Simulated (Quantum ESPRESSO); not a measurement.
# SiO2 (I-42d) in Quantum ESPRESSO: a series of runs

Runs on SiO2. Level: LDA. Tasks: single point, equation of state, band structure.

All numbers are computed with Quantum ESPRESSO 7.5; they aren't measurements. Logs are shortened: lines on timing, memory, paths and dates and some standing lists are left out, and cuts for length are marked.

## Step 1: The crystal as given

It takes space group I-42d (No. 122, tetragonal). The conventional cell has a = 4.955 Å, b = 4.955 Å, c = 7.311 Å, α = 90.00°, β = 90.00°, γ = 90.00°. Around Si (site symmetry -4) lie 4 O at 1.61 Å. Around O (site symmetry 2) lie 2 Si at 1.61 Å.

The cell comes from a database or a generator and needn't be the stable form of this composition.

## Step 2: Single point, LDA, 14.06 Å³/atom

pw.in

```
&CONTROL
  calculation = 'scf'
  prefix = 'pwscf'
  outdir = './tmp'
  pseudo_dir = './pseudo'
  tstress = .true.
  disk_io = 'nowf'
/
&SYSTEM
  ibrav = 0
  nat = 6
  ntyp = 2
  ecutwfc = 45
  ecutrho = 360
  nbnd = 24
  occupations = 'smearing'
  smearing = 'fd'
  degauss = 0.00367493
/
&ELECTRONS
  conv_thr = 1.2d-09
  electron_maxstep = 120
  mixing_beta = 0.5
/
ATOMIC_SPECIES
Si    28.0850 si_lda_v1.uspp.F.UPF
O     15.9990 o_lda_v1.2.uspp.F.UPF
CELL_PARAMETERS angstrom
  -2.4267193245    2.4267193245    3.5810447669
   2.4267193245   -2.4267193245    3.5810447669
   2.4267193245    2.4267193245   -3.5810447669
ATOMIC_POSITIONS crystal
Si     0.7500000000    0.2500000000    0.5000000000
Si     0.0000000000    0.0000000000    0.0000000000
O      0.8750000000    0.0282138700    0.6532138700
O      0.7782138700    0.1250000000    0.1532138700
O      0.9717861300    0.6250000000    0.8467861300
O      0.3750000000    0.2217861300    0.3467861300
K_POINTS automatic
8 8 8 0 0 0
```

Potentials or basis: GBRV 1.5 LDA.

Command:

```sh
> OMP_NUM_THREADS=1 mpirun -n 2 pw.x -nk 2 -in pw.in > pw.out
```

pw.out:

```text
This program is part of the open-source Quantum ESPRESSO suite
     for quantum simulation of materials; please cite
         "P. Giannozzi et al., J. Phys.:Condens. Matter 21 395502 (2009);
         "P. Giannozzi et al., J. Phys.:Condens. Matter 29 465901 (2017);
         "P. Giannozzi et al., J. Chem. Phys. 152 154105 (2020);
     in publications or presentations arising from this work. More details at

     Message from routine setup:
     using ibrav=0 with symmetry is DISCOURAGED, use correct ibrav instead

     K-points division:     npool     =       2
     Subspace diagonalization in iterative solution of the eigenvalue problem:
     a serial algorithm will be used

     G-vector sticks info
     --------------------
     sticks:   dense  smooth     PW     G-vecs:    dense   smooth      PW
     Sum        2523    1247    425                65697    23141    4525

     Using Slab Decomposition

     bravais-lattice index     =            0
     lattice parameter (alat)  =       9.3731  a.u.
     unit-cell volume          =     569.2531 (a.u.)^3
     number of atoms/cell      =            6
     number of atomic types    =            2
     number of electrons       =        32.00
     number of Kohn-Sham states=           24
     kinetic-energy cutoff     =      45.0000  Ry
     charge density cutoff     =     360.0000  Ry
     scf convergence threshold =      1.2E-09
     mixing beta               =       0.5000
     number of iterations used =            8  plain     mixing
     Exchange-correlation= SLA  PZ   NOGX NOGC
                           (   1   1   0   0   0   0   0)

     celldm(1)=   9.373083  celldm(2)=   0.000000  celldm(3)=   0.000000
     celldm(4)=   0.000000  celldm(5)=   0.000000  celldm(6)=   0.000000

     crystal axes: (cart. coord. in units of alat)
               a(1) = (  -0.489256   0.489256   0.721982 )
               a(2) = (   0.489256  -0.489256   0.721982 )
               a(3) = (   0.489256   0.489256  -0.721982 )

     reciprocal axes: (cart. coord. in units 2 pi/alat)
               b(1) = ( -0.000000  1.021960  0.692538 )
               b(2) = (  1.021960 -0.000000  0.692538 )
               b(3) = (  1.021960  1.021960  0.000000 )

     PseudoPot. # 1 for Si read from file:
     si_lda_v1.uspp.F.UPF
     Pseudo is Ultrasoft + core correction, Zval =  4.0
     Generated by new atomic code, or converted to UPF format
     Using radial grid of  899 points,  6 beta functions with:
                l(1) =   0
                l(2) =   0
                l(3) =   1
                l(4) =   1
                l(5) =   2
                l(6) =   2
     Q(r) pseudized with  8 coefficients,  rinner =    0.900   0.900   0.900
                                                       0.900   0.900

     PseudoPot. # 2 for O  read from file:
     o_lda_v1.2.uspp.F.UPF
     Pseudo is Ultrasoft + core correction, Zval =  6.0
     Generated by new atomic code, or converted to UPF format
     Using radial grid of  737 points,  5 beta functions with:
                l(1) =   0
                l(2) =   0
                l(3) =   1
                l(4) =   1
                l(5) =   2
     Q(r) pseudized with  8 coefficients,  rinner =    0.900   0.900   0.900
                                                       0.900   0.900

     atomic species   valence    mass     pseudopotential
     Si                4.00    28.08500     Si( 1.00)
     O                 6.00    15.99900     O ( 1.00)

      8 Sym. Ops. (no inversion) found ( 4 have fractional translation)

   Cartesian axes

     site n.     atom                  positions (alat units)
         1        Si     tau(   1) = (   0.0000000   0.4892558   0.3609908  )
         2        Si     tau(   2) = (   0.0000000   0.0000000   0.0000000  )
         3        O      tau(   3) = (  -0.0947063   0.7338837   0.1804954  )
         4        O      tau(   4) = (  -0.2446279   0.3945494   0.5414863  )
         5        O      tau(   5) = (   0.2446279   0.5839621   0.5414863  )
         6        O      tau(   6) = (   0.0947063   0.2446279   0.1804954  )

     number of k points=    59  Fermi-Dirac smearing, width (Ry)=  0.0037
                       cart. coord. in units 2pi/alat
        k(    1) = (   0.0000000   0.0000000   0.0000000), wk =   0.0039062
        k(    2) = (   0.1277450   0.1277450   0.0000000), wk =   0.0156250
        k(    3) = (   0.2554901   0.2554901   0.0000000), wk =   0.0156250
        k(    4) = (   0.3832351   0.3832351   0.0000000), wk =   0.0156250
        k(    5) = (  -0.5109802  -0.5109802   0.0000000), wk =   0.0078125
        k(    6) = (   0.1277450  -0.0000000   0.0865673), wk =   0.0312500
[... 51 lines left out ...]
        k(   58) = (  -0.8942153  -0.1277450  -0.0000000), wk =   0.0156250
        k(   59) = (  -1.0219603  -1.0219603  -0.6925384), wk =   0.0039062

     Dense  grid:    65697 G-vectors     FFT dimensions: (  60,  60,  60)

     Smooth grid:    23141 G-vectors     FFT dimensions: (  48,  48,  48)

     Check: negative core charge=   -0.000001

     Initial potential from superposition of free atoms

     starting charge      31.9988, renormalised to      32.0000
     Starting wfcs are   24 randomized atomic wfcs

     Self-consistent Calculation

     iteration #  1     ecut=    45.00 Ry     beta= 0.50
     Davidson diagonalization with overlap
     ethr =  1.00E-02,  avg # of iterations =  4.2

     total energy              =    -148.59864217 Ry
     estimated scf accuracy    <       1.63627663 Ry
[... 57 lines left out ...]
     iteration # 10     ecut=    45.00 Ry     beta= 0.50
     Davidson diagonalization with overlap
     ethr =  1.03E-11,  avg # of iterations =  2.8

     End of self-consistent calculation

          k = 0.0000 0.0000 0.0000 (  2839 PWs)   bands (ev):

   -18.3607 -16.0213 -16.0213 -15.9551  -8.5201  -4.8329  -4.8329  -4.5628
    -1.8408  -1.4216  -0.8140  -0.8140  -0.7529   0.2451   0.9120   0.9120
     6.9075   9.7734  11.8582  11.8582  12.3616  12.8997  12.8997  13.8800
[... 15 lines left out ...]
   -17.7617 -16.8958 -16.0481 -16.0222  -7.2087  -5.8116  -4.2389  -4.1068
    -2.0916  -1.7571  -1.2643  -1.2495  -0.5632   0.1325   0.5900   0.6267
     9.1893  10.5929  11.2021  11.3273  12.5051  12.6800  12.7570  13.0336

          k =-0.5110-0.5110 0.0000 (  2882 PWs)   bands (ev):

   -17.3502 -17.3502 -16.0432 -16.0432  -6.4801  -6.4801  -4.0753  -4.0753
    -2.0018  -2.0018  -1.3502  -1.3502  -0.1720  -0.1720   0.5594   0.5594
    10.0985  10.0985  11.4650  11.4650  12.4160  12.4160  12.8508  12.8508

          k = 0.1277-0.0000 0.0866 (  2883 PWs)   bands (ev):
[... 73 lines left out ...]
   -18.0577 -16.5000 -16.0431 -16.0018  -7.8024  -5.1107  -4.5458  -4.4221
    -1.7983  -1.6597  -1.4121  -0.8495  -0.6951   0.0794   0.6262   0.7718
     8.2245  10.3228  11.0260  11.5373  11.8628  12.8426  13.1540  14.4185

          k =-0.5110 0.0000-0.3463 (  2898 PWs)   bands (ev):

   -17.8706 -16.7736 -16.0429 -16.0043  -7.4749  -5.2095  -4.5121  -4.3334
    -2.1646  -1.5792  -1.3589  -0.8492  -0.7339   0.0815   0.3782   0.7675
     9.4932   9.7851  10.5894  11.4077  12.0929  12.7101  12.9281  14.6189

          k =-0.3832 0.1277-0.3463 (  2905 PWs)   bands (ev):

   -17.8742 -16.7602 -16.0483 -16.0096  -7.4514  -5.3099  -4.4430  -4.3321
    -2.1047  -1.6251  -1.4254  -0.8086  -0.6444  -0.0132   0.4169   0.7549
     9.1225  10.3101  10.5667  11.4339  11.9076  12.7446  13.0753  14.5037

          k =-0.2555 0.2555-0.3463 (  2894 PWs)   bands (ev):

   -17.8778 -16.7464 -16.0553 -16.0137  -7.4268  -5.3985  -4.3695  -4.3477
    -2.0326  -1.6921  -1.4801  -0.6717  -0.6270  -0.1457   0.4809   0.7274
     8.9537  10.4104  10.8800  11.3056  11.8701  12.5956  13.3496  14.5179

          k = 0.2555 0.2555 0.1731 (  2905 PWs)   bands (ev):
[... 73 lines left out ...]
   -17.8386 -16.7907 -16.0555 -16.0301  -7.3198  -5.3918  -4.3972  -4.3209
    -2.0342  -1.6225  -1.4897  -0.8824  -0.6571  -0.1110   0.4460   0.6786
     9.0629  10.3770  10.7811  11.3400  12.1142  12.6982  13.4316  14.6379

          k = 0.0000 0.5110-0.1731 (  2903 PWs)   bands (ev):

   -17.8734 -16.7621 -16.0474 -16.0095  -7.4486  -5.2965  -4.5656  -4.2176
    -2.1537  -1.6637  -1.3080  -0.9106  -0.5454   0.0702   0.2970   0.7480
     9.1100  10.3986  10.6973  11.2658  11.9967  12.7997  12.9533  13.9372

          k =-0.8942-0.3832-0.1731 (  2904 PWs)   bands (ev):
[... 7 lines left out ...]
   -17.6397 -17.0318 -16.0621 -16.0377  -6.9359  -5.7905  -4.2463  -4.2335
    -2.1749  -1.7812  -1.4473  -0.8110  -0.4502  -0.2625   0.3493   0.6019
     9.8400  10.4292  10.7101  11.0273  12.1874  12.2602  13.7984  14.4457

          k = 0.0000 0.3832-0.0866 (  2913 PWs)   bands (ev):

   -18.0571 -16.5094 -16.0408 -15.9922  -7.8138  -5.1299  -4.6978  -4.2529
    -2.0080  -1.5586  -1.2603  -0.9015  -0.6484   0.1639   0.5334   0.7891
     8.2478  10.5839  11.0187  11.3820  11.8377  12.6202  13.3241  13.5926

          k = 0.1277 0.5110-0.0866 (  2907 PWs)   bands (ev):

   -17.8378 -16.8009 -16.0521 -16.0164  -7.3528  -5.4849  -4.4836  -4.1488
    -2.1560  -1.7241  -1.3063  -0.9379  -0.4581   0.0357   0.3043   0.7087
     9.0923  10.6816  10.8342  11.3053  11.8811  12.5334  13.0690  13.7836

          k =-0.7665-0.3832-0.0866 (  2907 PWs)   bands (ev):
[... 19 lines left out ...]
   -17.7294 -16.9327 -16.0520 -16.0267  -7.1344  -5.7860  -4.3019  -4.1002
    -2.1363  -1.8217  -1.2830  -1.1099  -0.4609   0.0623   0.4248   0.6296
     9.3409  10.6716  10.9694  11.5695  11.8969  12.2164  13.1012  13.7520

          k =-0.6387-0.3832 0.0000 (  2908 PWs)   bands (ev):

   -17.3485 -17.3485 -16.0475 -16.0475  -6.4398  -6.4398  -4.1111  -4.1111
    -2.0488  -2.0488  -1.2640  -1.2640  -0.1684  -0.1684   0.4784   0.4784
    10.2113  10.2113  11.3313  11.3313  11.9053  11.9053  13.6079  13.6079

          k = 0.5110 0.5110 0.3463 (  2904 PWs)   bands (ev):
[... 25 lines left out ...]
   -17.7288 -16.9178 -16.0612 -16.0514  -7.0418  -5.6001  -4.2884  -4.2799
    -1.9310  -1.7989  -1.3236  -1.0049  -0.8780  -0.2237   0.5220   0.5737
     9.2393  10.3101  11.1147  11.2157  12.5524  12.7718  13.7516  14.2857

          k = 0.0000 0.6387-0.0866 (  2913 PWs)   bands (ev):

   -17.7002 -16.9637 -16.0605 -16.0329  -7.0616  -5.6165  -4.4453  -4.1304
    -2.2326  -1.6540  -1.4835  -0.8486  -0.3604  -0.0384   0.0139   0.6734
     9.7391  10.2890  10.6584  11.2382  12.2039  12.7063  13.0500  14.1934

          k =-0.8942-0.2555-0.0866 (  2904 PWs)   bands (ev):
[... 13 lines left out ...]
   -17.6380 -17.0345 -16.0614 -16.0375  -6.9302  -5.7937  -4.3674  -4.1044
    -2.2202  -1.7962  -1.3868  -0.9115  -0.2339  -0.2042   0.1372   0.6208
     9.7835  10.5703  10.6859  11.1665  12.1100  12.3850  13.2906  14.1634

          k =-0.7665-0.2555 0.0000 (  2908 PWs)   bands (ev):

   -17.3450 -17.3450 -16.0566 -16.0566  -6.3562  -6.3562  -4.1695  -4.1695
    -2.0668  -2.0668  -1.1646  -1.1646  -0.2829  -0.2829   0.4081   0.4081
    10.4053  10.4053  10.8118  10.8118  12.1440  12.1440  14.1898  14.1898

          k = 0.0000 0.0000 0.5194 (  2910 PWs)   bands (ev):
[... 7 lines left out ...]
   -17.5558 -17.1173 -16.0652 -16.0606  -6.6841  -5.9039  -4.2347  -4.1848
    -1.9645  -1.7722  -1.3992  -1.0860  -0.8389  -0.4062   0.4900   0.5829
     9.6005  10.1842  11.0936  11.3358  12.7488  13.1062  13.6230  14.2975

          k = 0.0000 0.7665-0.0000 (  2920 PWs)   bands (ev):

   -17.5026 -17.1793 -16.0677 -16.0514  -6.6365  -5.9762  -4.3017  -4.1200
    -2.1797  -1.6718  -1.5636  -0.7421  -0.7056  -0.3155   0.2527   0.6102
    10.1719  10.2469  10.4838  11.2680  12.3845  13.0683  13.2765  14.5236

          k =-0.8942-0.1277-0.0000 (  2920 PWs)   bands (ev):
[... 7 lines left out ...]
   -17.3421 -17.3421 -16.0661 -16.0661  -6.2796  -6.2796  -4.1721  -4.1721
    -1.8312  -1.8312  -1.3458  -1.3458  -0.6656  -0.6656   0.5593   0.5593
     9.8762   9.8762  11.3383  11.3383  13.1266  13.1266  13.8673  13.8673

     the Fermi energy is     2.4250 ev

!    total energy              =    -149.07321534 Ry
     estimated scf accuracy    <          7.2E-11 Ry
     smearing contrib. (-TS)   =      -0.00000000 Ry
     internal energy E=F+TS    =    -149.07321534 Ry

     The total energy is F=E-TS. E is the sum of the following terms:
     one-electron contribution =     -95.17428479 Ry
     hartree contribution      =      62.99852285 Ry
     xc contribution           =     -38.41522294 Ry
     ewald contribution        =     -78.48223046 Ry

     convergence has been achieved in  10 iterations

     Computing stress (Cartesian axis) and pressure

          total   stress  (Ry/bohr**3)                   (kbar)     P=      101.63
   0.00069518   0.00000000  -0.00000000          102.26        0.00       -0.00
   0.00000000   0.00069518  -0.00000000            0.00      102.26       -0.00
   0.00000000   0.00000000   0.00068227            0.00        0.00      100.36

=------------------------------------------------------------------------------=
   JOB DONE.
=------------------------------------------------------------------------------=
```

It took 28 s on 2 MPI ranks of AMD EPYC 9R45 (Zen 5), shared host; peak memory 0.42 GiB.

Results:

| Item | Value |
| --- | --- |
| Free energy | -2028.2444 eV |
| Pressure | 10.2 GPa |
| Band gap on the k mesh | 6.00 eV, direct |

## Step 3: Single point, LDA, 14.36 Å³/atom

pw.in: that of step 2 with these lines changed.

```diff
@@ -28,5 +28,5 @@
 CELL_PARAMETERS angstrom
-  -2.4267193245    2.4267193245    3.5810447669
-   2.4267193245   -2.4267193245    3.5810447669
-   2.4267193245    2.4267193245   -3.5810447669
+  -2.4438094603    2.4438094603    3.6062642229
+   2.4438094603   -2.4438094603    3.6062642229
+   2.4438094603    2.4438094603   -3.6062642229
 ATOMIC_POSITIONS crystal
```

Potentials or basis: GBRV 1.5 LDA.

Command:

```sh
> OMP_NUM_THREADS=1 mpirun -n 2 pw.x -nk 2 -in pw.in > pw.out
```

Run time: 28 s. Hardware: 2 MPI ranks of AMD EPYC 9R45 (Zen 5), shared host; peak memory 0.42 GiB.

The run converged. Its results:

| Property | Result |
| --- | --- |
| Free energy | -2028.3359 eV |
| Pressure | 6.0 GPa |
| Band gap on the k mesh | 5.91 eV, direct |

## Step 4: Single point, LDA, 14.66 Å³/atom

pw.in: that of step 3 with these lines changed.

```diff
@@ -28,5 +28,5 @@
 CELL_PARAMETERS angstrom
-  -2.4438094603    2.4438094603    3.6062642229
-   2.4438094603   -2.4438094603    3.6062642229
-   2.4438094603    2.4438094603   -3.6062642229
+  -2.4606638512    2.4606638512    3.6311357966
+   2.4606638512   -2.4606638512    3.6311357966
+   2.4606638512    2.4606638512   -3.6311357966
 ATOMIC_POSITIONS crystal
```

Command:

```sh
> OMP_NUM_THREADS=1 mpirun -n 2 pw.x -nk 2 -in pw.in > pw.out
```

It took 25 s on 2 MPI ranks of AMD EPYC 9R45 (Zen 5), shared host; peak memory 0.44 GiB.

The run converged. Its results:

| Quantity | Value |
| --- | --- |
| Free energy | -2028.3828 eV |
| Pressure | 2.2 GPa |
| Band gap on the k mesh | 5.82 eV, direct |

## Step 5: Single point, LDA, 14.96 Å³/atom

pw.in: that of step 4 with these lines changed.

```diff
@@ -28,5 +28,5 @@
 CELL_PARAMETERS angstrom
-  -2.4606638512    2.4606638512    3.6311357966
-   2.4606638512   -2.4606638512    3.6311357966
-   2.4606638512    2.4606638512   -3.6311357966
+  -2.4772904627    2.4772904627    3.6556712422
+   2.4772904627   -2.4772904627    3.6556712422
+   2.4772904627    2.4772904627   -3.6556712422
 ATOMIC_POSITIONS crystal
```

Command:

```sh
> OMP_NUM_THREADS=1 mpirun -n 2 pw.x -nk 2 -in pw.in > pw.out
```

It took 26 s on 2 MPI ranks of AMD EPYC 9R45 (Zen 5), shared host; peak memory 0.44 GiB.

Results (log left out):

```
Free energy            : -2028.3892 eV
Pressure               : -1.2 GPa
Band gap on the k mesh : 5.72 eV, direct
```

## Step 6: Single point, LDA, 15.26 Å³/atom

pw.in: that of step 5 with these lines changed.

```diff
@@ -28,5 +28,5 @@
 CELL_PARAMETERS angstrom
-  -2.4772904627    2.4772904627    3.6556712422
-   2.4772904627   -2.4772904627    3.6556712422
-   2.4772904627    2.4772904627   -3.6556712422
+  -2.4936968379    2.4936968379    3.6798816911
+   2.4936968379   -2.4936968379    3.6798816911
+   2.4936968379    2.4936968379   -3.6798816911
 ATOMIC_POSITIONS crystal
```

Potentials or basis: GBRV 1.5 LDA.

Command:

```sh
> OMP_NUM_THREADS=1 mpirun -n 2 pw.x -nk 2 -in pw.in > pw.out
```

Wall time 26 s (2 MPI ranks of AMD EPYC 9R45 (Zen 5), shared host); peak memory 0.46 GiB.

The run converged. Its results:

```yaml
Free_energy: -2028.3593 eV
Pressure: -4.3 GPa
Band_gap_on_the_k_mesh: 5.62 eV, direct
```

## Step 7: Single point, LDA, 15.55 Å³/atom

pw.in: that of step 6 with these lines changed.

```diff
@@ -28,5 +28,5 @@
 CELL_PARAMETERS angstrom
-  -2.4936968379    2.4936968379    3.6798816911
-   2.4936968379   -2.4936968379    3.6798816911
-   2.4936968379    2.4936968379   -3.6798816911
+  -2.5098901283    2.5098901283    3.7037776963
+   2.5098901283   -2.5098901283    3.7037776963
+   2.5098901283    2.5098901283   -3.7037776963
 ATOMIC_POSITIONS crystal
```

Command:

```sh
> OMP_NUM_THREADS=1 mpirun -n 2 pw.x -nk 2 -in pw.in > pw.out
```

Wall time 26 s (2 MPI ranks of AMD EPYC 9R45 (Zen 5), shared host); peak memory 0.46 GiB.

The run converged. Its results:

| Item | Value |
| --- | --- |
| Free energy | -2028.2964 eV |
| Pressure | -7.1 GPa |
| Band gap on the k mesh | 5.51 eV, direct |

## Step 8: Single point, LDA, 15.85 Å³/atom

pw.in: that of step 7 with these lines changed.

```diff
@@ -28,5 +28,5 @@
 CELL_PARAMETERS angstrom
-  -2.5098901283    2.5098901283    3.7037776963
-   2.5098901283   -2.5098901283    3.7037776963
-   2.5098901283    2.5098901283   -3.7037776963
+  -2.5258771206    2.5258771206    3.7273692731
+   2.5258771206   -2.5258771206    3.7273692731
+   2.5258771206    2.5258771206   -3.7273692731
 ATOMIC_POSITIONS crystal
```

Command:

```sh
> OMP_NUM_THREADS=1 mpirun -n 2 pw.x -nk 2 -in pw.in > pw.out
```

Wall time 26 s (2 MPI ranks of AMD EPYC 9R45 (Zen 5), shared host); peak memory 0.46 GiB.

The run converged. Its results:

* Free energy: -2028.2039 eV
* Pressure: -9.6 GPa
* Band gap on the k mesh: 5.40 eV, direct

## Step 9: Equation of state, LDA

Potentials or basis: GBRV 1.5 LDA.

No new run: the results of the series are fitted here.

Results:

- Equilibrium volume: 14.86 Å³/atom
- Bulk modulus at fixed shape and positions: 167 GPa
- Pressure derivative of the bulk modulus: 4.1

Energy against volume, from the lowest point:
```csv
volume (Å³/atom),energy (meV/atom)
14.059,24.13
14.358,8.88
14.657,1.07
14.956,0.00
15.256,4.99
15.555,15.48
15.854,30.89
```

Caveat: the cell was scaled at fixed shape and fractional positions, which overstates the stiffness of a crystal with free parameters, most of all of layers and chains.

(Continued in part 2 of 2.)
